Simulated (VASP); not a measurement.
Something may be wrong with this VASP 6.6.1 calculation of Nb2N.

File INCAR:

```
  PREC = Accurate
  ENCUT = 520
  EDIFF = 1E-6
  ISMEAR = -1
  SIGMA = 0.05
  LREAL = False
  LASPH = True
  NELM = 84
  ALGO = Fast
  ISIF = 2
  LWAVE = False
  LCHARG = False
  GGA = PE
```

KPOINTS

```
Automatic mesh
0
Gamma
  5 5 3
```

Contents of POSCAR:

```
Nb2N
1.0
    5.9666600000     -0.1193300000      0.0000000000
   -3.0866800000      5.2269500000      0.0000000000
    0.0000000000      0.0000000000      9.1778200000
Nb N
2 1
Direct
    0.3333333333      0.6666666667      0.7475800000
    0.6666666667      0.3333333333      0.2524200000
    0.0000000000      0.0000000000      0.5000000000
```

Potentials or basis: VASP PAW PBE potentials, release 64 (Nb_sv, N).

Command:

```console
$ cat potpaw_PBE.64/Nb_sv/POTCAR potpaw_PBE.64/N/POTCAR > POTCAR
$ mpirun -np 1 vasp_std > vasp.out
```

OUTCAR:

```text
PREC = Accurate
   ENCUT = 520
   EDIFF = 1E-6
   ISMEAR = -1
   LREAL = False
   LASPH = True
   NELM = 84
   ISIF = 2
   GGA = PE

 ion  position               nearest neighbor table
   1  0.333  0.667  0.748-
   2  0.667  0.333  0.252-
   3  0.000  0.000  0.500-

  LATTYP: Found a simple monoclinic cell.
 ALAT       =     5.8636223331
[... 189 lines left out ...]

  FORCE on cell =-STRESS in cart. coord.  units (eV):
  Direction    XX          YY          ZZ          XY          YZ          ZX
  --------------------------------------------------------------------------------------
  -------------------------------------------------------------------------------------
  Total        2.5488468      4.0988266     -4.6571547      0.1760893      0.6898576      0.7515035
  in kB       14.4375940     23.2172428    -26.3798159      0.9974337      3.9076039      4.2567890
  external PRESSURE =       3.7583403 kB  Pullay stress =       0.0000000 kB

 VOLUME and BASIS-vectors are now :
 -----------------------------------------------------------------------------
  energy-cutoff  :      520.00
  volume of cell :      282.85
      direct lattice vectors                 reciprocal lattice vectors
     5.966660000 -0.119330000  0.000000000     0.169600994  0.100154774  0.000000000
    -3.086680000  5.226950000  0.000000000     0.003871950  0.193602669  0.000000000
     0.000000000  0.000000000  9.177820000     0.000000000  0.000000000  0.108958337

 POSITION                                       TOTAL-FORCE (eV/Angst)
 -----------------------------------------------------------------------------------
     -0.06890      3.44486      6.86115        -0.032074      0.005865      0.548472
      2.94888      1.66276      2.31667         0.032074     -0.005865     -0.548472
      0.00000      0.00000      4.58891        -0.000000      0.000000      0.000000
 -----------------------------------------------------------------------------------
    total drift:                               -0.000000      0.000000      0.000000

  FREE ENERGIE OF THE ION-ELECTRON SYSTEM (eV)
  ---------------------------------------------------
  free  energy   TOTEN  =       -10.6083665688 eV

  energy  without entropy=      -10.3464543543  energy(sigma->0) =      -10.47741046
```

On the terminal:

```text
POSCAR found type information on POSCAR NbN
[... 49 lines left out ...]

 deleting file STOPCAR
```

Q: What happened, and what is wrong with the input?

A: The calculation hadn't finished when its time ran out. The input holds a flaw that was put in on purpose: cell typed in bohr.

The PBE single point behind this (3 atoms in its input) was stopped at its time limit after 5.6 min of wall time on one MPI rank of AMD EPYC 7R43 (Zen 3). The host was shared, so the time is rough.
